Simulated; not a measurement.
**MnGa₄: how the energy converges with the cutoff**

MnGa₄, Im-3m, a = 5.544 Å. The structure is a Materials Project entry; whether it is the stable form wasn't checked. The program: r2SCAN, PAW, cutoff varied, Γ-centred 10×10×10 mesh on 5 atoms, Gaussian smearing 0.10 eV; collinear spin, largest moment 1.1 μB. Single points at one geometry, the cutoff alone changed; ΔE is the energy at zero smearing over the run at 850 eV. The runs up to 460 eV lie under the cutoff recommended for these PAW datasets.

| cutoff (eV) | ΔE (meV/atom) |
| --- | --- |
| 150 | 41666.97 |
| 200 | 8607.58 |
| 250 | 1328.14 |
| 300 | 128.28 |
| 350 | 10.31 |
| 380 | 5.99 |
| 460 | 2.86 |
| 500 | 1.56 |
| 520 | 1.18 |
| 600 | 0.67 |
| 700 | ? |

Question: Assume ΔE falls exponentially with the cutoff, fit y = ln ΔE against x, the cutoff in eV, to the other rows, and predict the missing value.

Answer: y = 10.637, 9.060, 7.192, 4.854, 2.333, 1.790, 1.051, 0.445, 0.166, -0.400. Means x = 371.0, y = 3.7128; Σ(Δx)² = 197490, ΣΔxΔy = -5064; the slope is their ratio. y = 13.23 − 0.02564 x, a factor of ten per 90 eV. At 700 eV this gives ΔE = 0.01 meV/atom. The run gave 0.43, a ratio of 0.02. Between neighbouring rows the decay runs from a factor of ten per 46 eV to one per 519 eV, so one exponential is only a rough guide. The fast fall gives way to a slow tail, so a fit to low cutoffs promises convergence too early.

1 further run of this set didn't finish or converge.

Time and hardware: 12 of the runs behind this (r2SCAN single point; inputs of 5 atoms) took 40 s to 5.5 min of wall time each (median 2.1 min), on one thread of Intel Xeon at 2.5 GHz (Skylake/Cascade Lake). Launch command: `dft run input.yaml --threads 1 --pin off --max-ram 2560MiB --backend cpu --events-out ev --progress --plain --runs-dir out`. The hosts were shared, so the times are rough. The program was a development build.
